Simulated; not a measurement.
Computed with an electronic-structure code, DFT PBE, scalar-relativistic, plane waves, PAW. Cutoff 420 eV, Γ-centred meshes of about 0.25 Å⁻¹ or finer for metals and 0.3 Å⁻¹ for insulators (2π included), Gaussian smearing. No spin polarisation.

A is a structure of LaSi₂Ir₂ on record, a cell as deposited in COD. B is the lowest cell that a search over 28 trial structures found without seeing A, relaxed at this level.

A.

```cif
data_structure
_symmetry_space_group_name_H-M 'I4/mmm'
_symmetry_Int_Tables_number 139
_cell_length_a 4.0940
_cell_length_b 4.0940
_cell_length_c 10.2480
_cell_angle_alpha 90.000
_cell_angle_beta 90.000
_cell_angle_gamma 90.000
_cell_volume 171.77
loop_
_atom_site_label
_atom_site_type_symbol
_atom_site_symmetry_multiplicity
_atom_site_Wyckoff_symbol
_atom_site_fract_x
_atom_site_fract_y
_atom_site_fract_z
_atom_site_occupancy
La1 La 2 a 0.00000 0.00000 0.00000 1
Si1 Si 4 e 0.00000 0.00000 0.37300 1
Ir1 Ir 4 d 0.00000 0.50000 0.25000 1
```

B.

```cif
data_structure
_symmetry_space_group_name_H-M 'I4/mmm'
_symmetry_Int_Tables_number 139
_cell_length_a 4.1418
_cell_length_b 4.1418
_cell_length_c 10.3653
_cell_angle_alpha 90.000
_cell_angle_beta 90.000
_cell_angle_gamma 90.000
_cell_volume 177.81
loop_
_atom_site_label
_atom_site_type_symbol
_atom_site_symmetry_multiplicity
_atom_site_Wyckoff_symbol
_atom_site_fract_x
_atom_site_fract_y
_atom_site_fract_z
_atom_site_occupancy
La1 La 2 a 0.00000 0.00000 0.00000 1
Si1 Si 4 e 0.00000 0.00000 0.37240 1
Ir1 Ir 4 d 0.00000 0.50000 0.25000 1
```

Problem. Relax A in the same way. Is it the structure of B, and which is lower?

Solution. A relaxes into the same structure; its volume changes by 3.5 % to 17.78 Å³/atom. The two are level, and the search found it.

These runs have no spin–orbit coupling, which can matter for Ir. Some candidate types were left out of the draw beforehand, so a known form may be missing.

Timing: 3 of the runs behind this (PBE cell relaxation; inputs of 5 atoms) needed 2.5 to 3.5 min of wall time each, on one thread of Intel Xeon at 2.5 GHz (Skylake/Cascade Lake). Launch command: `dft run input.yaml --threads 1 --pin off --max-ram 2560MiB --backend cpu --events-out ev --progress --plain --runs-dir out`. The hosts were shared, so the times are rough. The program was a development build.
